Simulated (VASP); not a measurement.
## Ba2NF in VASP: the effect of functional

The system is Ba2NF.

```xyz
4
Lattice="4.1082 0.0000 0.0000 0.0000 4.1082 0.0000 0.0000 0.0000 5.5988" Properties=species:S:1:pos:R:3 pbc="T T T"
Ba    2.0541    2.0541    2.7994
Ba    0.0000    0.0000    0.0000
F     2.0541    2.0541    0.0000
N     0.0000    0.0000    2.7994
```

The cell comes from a database or a generator and needn't be the stable form of this composition.

Alike in all runs:

```yaml
Program: VASP 6.6.1
Task: band structure
Cutoff: 520 eV
k_mesh: 5 × 5 × 4
Occupations: fermi-dirac, width 0.05 eV
Spin: no spin polarisation
```

| functional | potentials or basis | pressure (GPa) |
| --- | --- | --- |
| LDA | VASP PAW LDA potentials, release 64 (Ba_sv, F, N) | -4.6 |
| PBE | VASP PAW PBE potentials, release 64 (Ba_sv, F, N) | 0.1 |
| PBEsol | VASP PAW PBE potentials, release 64 (Ba_sv, F, N) | ? |
| RPBE | VASP PAW PBE potentials, release 64 (Ba_sv, F, N) | 2.2 |
| revPBE | VASP PAW PBE potentials, release 64 (Ba_sv, F, N) | 1.7 |
| BLYP | VASP PAW PBE potentials, release 64 (Ba_sv, F, N) | 2.4 |
| AM05 | VASP PAW PBE potentials, release 64 (Ba_sv, F, N) | -1.7 |
| PW91 | VASP PAW PBE potentials, release 64 (Ba_sv, F, N) | -0.2 |
| r2SCAN | VASP PAW PBE potentials, release 64 (Ba_sv, F, N) | -0.9 |
| SCAN | VASP PAW PBE potentials, release 64 (Ba_sv, F, N) | -1.4 |
| TPSS | VASP PAW PBE potentials, release 64 (Ba_sv, F, N) | -0.7 |

**Question.** What does the run with functional PBEsol give?

**Answer.** Pressure -2.6 GPa.

Caveats: the PAW data sets were made with another functional, which shifts forces and pressure a little (some runs).

Cost: 11 timed runs behind this (inputs of 4 atoms) took 2 to 8.6 min of wall time each (median 2.2 min), on one MPI rank of AMD EPYC 7R13 (Zen 3). For example: PBE band structure, 2 min; PBEsol band structure, 2.1 min; AM05 band structure, 2.1 min; BLYP band structure, 2.5 min; TPSS band structure, 7.3 min; SCAN band structure, 8.6 min. Launch command: `mpirun -np 1 vasp_std > vasp.out`. Each time covers all that its run computed. The hosts were shared with other jobs, which can slow a run.
